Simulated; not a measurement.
Al2InN3: from supercell energies to defect levels (Fe on the In site)

The calculation used DFT PBE, scalar-relativistic, plane waves, PAW. Run with 420 eV cutoff, 2×2×2 k-mesh, shifted by half a step, Gaussian smearing of 0.01 eV, collinear spin.

Host crystal, relaxed:

```
Al In N
1.0
     4.91700   -2.82772    0.00000
     4.91700    2.82772    0.00000
     0.00000    0.00000    5.24941
Al In N
4 2 6
Direct
  0.00843 0.33487 0.99174
  0.66513 0.99157 0.99174
  0.99157 0.66513 0.49174
  0.33487 0.00843 0.49174
  0.32208 0.67792 0.98700
  0.67792 0.32208 0.48700
  0.03669 0.33362 0.35573
  0.66638 0.96331 0.35573
  0.96331 0.66638 0.85573
  0.33362 0.03669 0.85573
  0.29832 0.70168 0.40606
  0.70168 0.29832 0.90606
```

The Fe on the In site was set at (0.322, 0.678, 0.987) of the host cell, in a supercell of 48 sites (584 Å³), relaxed at fixed cell in each charge q. The host's Kohn–Sham gap is 2.16 eV and its static dielectric constant 10.6 (mean). For each charge: the supercell's free energy over the neutral one with q electrons exchanged at the valence band top, F(q) − F(0) + qE_v; the image-charge term; and the term that aligns the potential far from the defect with the host's.

```json
{"q": "+1", "F(q) − F(0) + qE_v (eV)": "-0.335", "image charge (eV)": "0.225", "alignment (eV)": "-0.186"}
{"q": "0", "F(q) − F(0) + qE_v (eV)": "0.000", "image charge (eV)": "0.000", "alignment (eV)": "0.000"}
{"q": "-1", "F(q) − F(0) + qE_v (eV)": "1.950", "image charge (eV)": "0.225", "alignment (eV)": "0.125"}
```

**Question.** Add the terms and find the levels between neighbouring charges, ε(q/q′) = [A(q′) − A(q)]/(q − q′), with and without the two corrections.

**Answer.** A(q): -0.296 eV for +1, 0.000 eV for 0, 2.300 eV for -1.
| level | corrected (eV over E_v) | uncorrected (eV) |
| --- | --- | --- |
| (+1/0) | 0.30 | 0.34 |
| (0/-1) | 2.30 | 1.95 |

As a check, a point charge in a simple cubic cell of this volume has q²αe²/(2εL) = 0.231 q² eV (e² = 14.40 eV Å, α = 2.837, L = 8.36 Å); the shape of the real cell and the anisotropy of ε can change it somewhat. The term grows as q², so it pushes donor levels down and acceptor levels up.

**Question.** Which of these charges is lowest with the Fermi level at the valence band top, at mid-gap and at the conduction band bottom?

**Answer.** The line A(q) + qE_F that lies lowest gives the charge: +1 at E_F = 0.00 eV, 0 at E_F = 1.08 eV, 0 at E_F = 2.16 eV. (0/-1) falls outside this Kohn–Sham gap, so the change of charge isn't reached within it; the real gap is usually wider and may hold a localised level, while a level that comes from a carrier in the host's bands only marks the band edge and moves with it. In charge -1 the extra carrier may sit in the host's bands, sampled away from their edge; a term of -0.14 eV would put the level beside it at that edge (it also undoes corrections that don't apply to a spread carrier) and isn't included above. Charges beyond those computed could lie lower near the band edges.

**Question.** The neutral defect forms at 1.03 eV with atoms taken from and returned to the elements. What are the formation energies at those three Fermi levels, and what share of sites would hold the defect at 1200 K with E_F at mid-gap, if the host still stood at that temperature?

**Answer.** E_f = E_f(0) + A(q) + qE_F = 0.73, 1.03, 1.03 eV. In the dilute limit the share is exp(−E_f/k_BT) = exp(−1.025/0.1034) = 5.0×10⁻⁵, leaving out degeneracy and vibrational entropy. Both elements stand at their elemental potentials, a limit that the host or competing compounds often put out of reach. The small cell and the narrow Kohn–Sham gap leave errors of tenths of an eV or more, which change the share by orders of magnitude.

Cost: 4 runs of about 20 core-minutes in all, on Intel Xeon Platinum 8488C (Sapphire Rapids) (shared hosts).